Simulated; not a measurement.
BaMg2As2 (P-3m1) from a database structure at its r2SCAN geometry, run at 4 levels of theory. Calculated for a static, non-magnetic cell.

The LDA input:
```yaml
crystal:
  lattice:
    - [4.485834718, 0.0, 0.0]
    - [-2.242917359, 3.8848468229, 0.0]
    - [0.0, 0.0, 7.7562702116]
  atoms:
    - { symbol: Ba, position: [0.0, 0.0, 0.0] }
    - { symbol: Mg, position: [0.6666666667, 0.3333333333, 0.3774104072] }
    - { symbol: Mg, position: [0.3333333333, 0.6666666667, 0.6225895928] }
    - { symbol: As, position: [0.6666666667, 0.3333333333, 0.7257062272] }
    - { symbol: As, position: [0.3333333333, 0.6666666667, 0.2742937728] }
kpoints:
  mp_grid: { grid: [6, 6, 4] }
  band_path:
    path:
      - [0.0, 0.0, 0.0]
      - [0.5, 0.0, 0.0]
      - [0.3333333333, 0.3333333333, 0.0]
      - [0.0, 0.0, 0.5]
      - [0.5, 0.0, 0.5]
      - [0.3333333333, 0.3333333333, 0.5]
      - [0.0, 0.5, 0.0]
    npoints: 1
hamiltonian:
  xc: lda
scf:
  occupations: { method: fixed }
  n_extra_bands: 5
output:
  forces: true
  stress: true
  eigenvalues: true
```

Main results, then, where recorded, the levels near the gap in eV from the Fermi energy (columns number the bands from 0), one row a point of the path (Γ, M, K, A, L, H, M):
```
Crystal: 5 atoms, lattice volume = 135.167 Å³
Symmetry: 12 space group operations
Space group: P-3m1 (ITA 164)
```
```
Basis set: ecut = 420 eV, 2623 PW (Γ)
k-points: 24 of 144
SCF converged after 7 iterations
Free energy (F): -19135.010104 eV
Fermi energy:    6.810013 eV
--- Forces (eV/Å), atoms counted from 1 ---
  atom   1  Ba      0.00000      0.00000      0.00000
  atom   2  Mg      0.00000      0.00000    -0.03063
  atom   3  Mg      0.00000      0.00000      0.03063
  atom   4  As      0.00000      0.00000      0.11135
  atom   5  As      0.00000      0.00000    -0.11135
--- Stress (GPa, compression-positive) ---
       -2.428373       0.000000       0.000000
        0.000000      -2.428373       0.000000
        0.000000       0.000000      -2.752568
  P = ⅓ Tr σ = -2.5364 GPa (-25.364 kbar)
```
```tsv
band_26	band_27	band_28	band_29	band_30	band_31	band_32
-0.855	-0.066	0.000	0.000	1.271	2.082	2.396
-1.443	-1.290	-1.178	-0.926	1.017	3.337	3.483
-2.696	-1.090	-1.090	-1.080	3.260	3.299	3.299
-0.534	-0.534	-0.461	-0.461	1.830	2.594	3.007
-1.757	-1.525	-0.463	-0.419	1.256	2.118	3.005
-2.213	-1.822	-1.241	-1.241	2.487	2.487	4.072
-1.443	-1.290	-1.178	-0.926	1.017	3.337	3.483
```

The LDA gap is indirect, 1.02 eV (Γ to M), below the direct gap of 1.27 eV at Γ.

PBE+SOC. Against the first input these blocks differ (the band path and keys that only write files left aside):
```yaml
hamiltonian:
  xc: pbe
scf:
  occupations: { method: fermi_dirac, width: 0.02 }
  n_extra_bands: 10
magnetization:
  noncollinear: true
  spin_orbit: true
```

```
Basis set: ecut = 420 eV, 2623 PW (Γ)
k-points: 24 of 144
SCF converged after 9 iterations
Free energy (F): -19519.326265 eV
Fermi energy:    7.644416 eV
--- Forces (eV/Å), atoms counted from 1 ---
  atom   1  Ba      0.00000      0.00000      0.00000
  atom   2  Mg      0.00000      0.00000    -0.02810
  atom   3  Mg      0.00000      0.00000      0.02810
  atom   4  As      0.00000      0.00000      0.13793
  atom   5  As      0.00000      0.00000    -0.13793
--- Stress (GPa, compression-positive) ---
        0.691441       0.000000       0.000000
        0.000000       0.691441       0.000000
        0.000000       0.000000       0.619917
  P = ⅓ Tr σ = 0.6676 GPa (6.676 kbar)
```
```tsv
band_52	band_53	band_54	band_55	band_56	band_57	band_58	band_59	band_60	band_61	band_62	band_63	band_64	band_65
-1.364	-1.364	-0.807	-0.807	-0.525	-0.525	-0.491	-0.491	0.861	0.861	1.612	1.612	1.917	1.917
-2.009	-2.009	-1.888	-1.888	-1.746	-1.746	-1.496	-1.496	0.510	0.510	2.835	2.835	2.977	2.977
-3.258	-3.258	-1.706	-1.706	-1.658	-1.658	-1.632	-1.632	2.745	2.745	2.764	2.764	2.803	2.803
-1.176	-1.176	-1.128	-1.128	-1.038	-1.038	-0.963	-0.963	1.373	1.373	2.116	2.116	2.489	2.489
-2.343	-2.343	-2.090	-2.090	-1.136	-1.136	-0.917	-0.917	0.757	0.757	1.597	1.597	2.566	2.566
-2.795	-2.795	-2.377	-2.377	-1.824	-1.824	-1.806	-1.806	1.966	1.966	1.996	1.996	3.530	3.530
-2.009	-2.009	-1.888	-1.888	-1.746	-1.746	-1.496	-1.496	0.510	0.510	2.835	2.835	2.977	2.977
```

PBE+SOC gives an indirect gap of 1.00 eV, from Γ to M; the least direct gap is 1.35 eV at Γ. The mean pressure at these positions is +0.67 GPa, compression counted positive.

r2SCAN. Against the first input these blocks differ (the band path and keys that only write files left aside):
```yaml
hamiltonian:
  xc: r2scan
```

```
Basis set: ecut = 500 eV, 3455 PW (Γ)
k-points: 24 of 144
SCF converged after 7 iterations
Free energy (F): -19552.199959 eV
Fermi energy:    6.878125 eV
--- Forces (eV/Å), atoms counted from 1 ---
  atom   1  Ba      0.00000      0.00000      0.00000
  atom   2  Mg      0.00000      0.00000      0.00245
  atom   3  Mg      0.00000      0.00000    -0.00245
  atom   4  As      0.00000      0.00000      0.00357
  atom   5  As      0.00000      0.00000    -0.00357
--- Stress (GPa, compression-positive) ---
       -0.018993       0.000000       0.000000
        0.000000      -0.018993       0.000000
        0.000000       0.000000       0.009891
  P = ⅓ Tr σ = -0.0094 GPa (-0.094 kbar)
```
```tsv
band_26	band_27	band_28	band_29	band_30	band_31	band_32
-0.856	-0.060	0.000	0.000	2.026	2.760	2.949
-1.397	-1.303	-1.198	-0.914	1.443	3.918	4.065
-2.686	-1.091	-1.081	-1.081	3.767	3.782	3.782
-0.514	-0.514	-0.473	-0.473	2.480	3.240	3.488
-1.766	-1.540	-0.467	-0.422	1.693	2.595	3.770
-2.227	-1.780	-1.244	-1.244	2.979	2.979	4.527
-1.397	-1.303	-1.198	-0.914	1.443	3.918	4.065
```

r2SCAN gives an indirect gap of 1.44 eV, from Γ to M; the least direct gap is 2.03 eV at Γ. The mean stress is close to zero (-0.01 GPa).

Question: Another run on the same cell gave
```
Basis set: ecut = 420 eV, 2623 PW (Γ)
k-points: 14 of 72
hybrid outer 1: dexx = +1.350e-2 eV, tail = 1.08e-4 eV
hybrid outer 2: dexx = +8.732e-7 eV, tail = 4.56e-8 eV, Δε = 2.51e-3 eV, ΔF = 2.03e-3 eV/Å
hybrid SCF converged: 2 outer / 14 inner (+5 warm-up)
Free energy (F): -19522.436977 eV
Fermi energy:    6.659977 eV
--- Forces (eV/Å), atoms counted from 1 ---
  atom   1  Ba      0.00000      0.00000      0.00000
  atom   2  Mg      0.00000      0.00000    -0.00813
  atom   3  Mg      0.00000      0.00000      0.00813
  atom   4  As      0.00000      0.00000      0.05052
  atom   5  As      0.00000      0.00000    -0.05052
--- Stress (GPa, compression-positive) ---
       -0.032283       0.000000       0.000000
        0.000000      -0.032283       0.000000
        0.000000       0.000000      -0.131520
  P = ⅓ Tr σ = -0.0654 GPa (-0.654 kbar)
```
```tsv
band_26	band_27	band_28	band_29	band_30	band_31	band_32
-0.923	-0.080	0.000	0.000	2.159	2.901	3.225
-1.524	-1.455	-1.302	-0.994	1.669	4.180	4.297
-2.924	-1.210	-1.201	-1.201	4.000	4.142	4.142
-0.553	-0.553	-0.509	-0.509	2.665	3.419	3.835
-1.918	-1.667	-0.531	-0.475	1.963	2.790	3.938
-2.420	-1.960	-1.351	-1.351	3.260	3.260	4.819
-1.524	-1.455	-1.302	-0.994	1.669	4.180	4.297
```
Which level of theory gave it?

Answer: It is HSE06, judged by the exchange loop and the size of the gap (a near hybrid could fit too), on 6×6×2; the blocks that differ from the first input, but for the band path:
```yaml
kpoints:
  mp_grid: { grid: [6, 6, 2] }
hamiltonian:
  xc: hse06
```
With HSE06 the valence top lies at Γ and the conduction bottom at M, 1.67 eV higher; the smallest vertical gap, at Γ, is 2.16 eV. The mean stress, -0.1 GPa, is small, and the program warns that its thresholds are loose for a hybrid's stress.

The hybrids run on coarser meshes, which limits their stresses and small splittings of levels.

Totals of different functionals, or with and without spin-orbit coupling, can't be compared.

Only the levels marked +SOC include spin-orbit coupling.

Run times: 7 timed runs behind this (inputs of 5 atoms) took 1.7 to 60 s of wall time each (median 11 s), on 4 threads of Intel Xeon Platinum 8488C (Sapphire Rapids). Among them: LDA single point, 1.7 s; PBE band structure, 3.1 s; r2SCAN single point, 3.3 s; r2SCAN relaxation, 11 s; PBE relaxation, 12 s; HSE06 single point, 60 s. Launch command: `dft run input.yaml --threads 4 --pin off --max-ram 5529MiB --backend cpu --events-out ev --progress --plain --runs-dir out`. The times give a sense of scale, and aren't a controlled comparison. The hosts were shared with other jobs. The program was a development build.
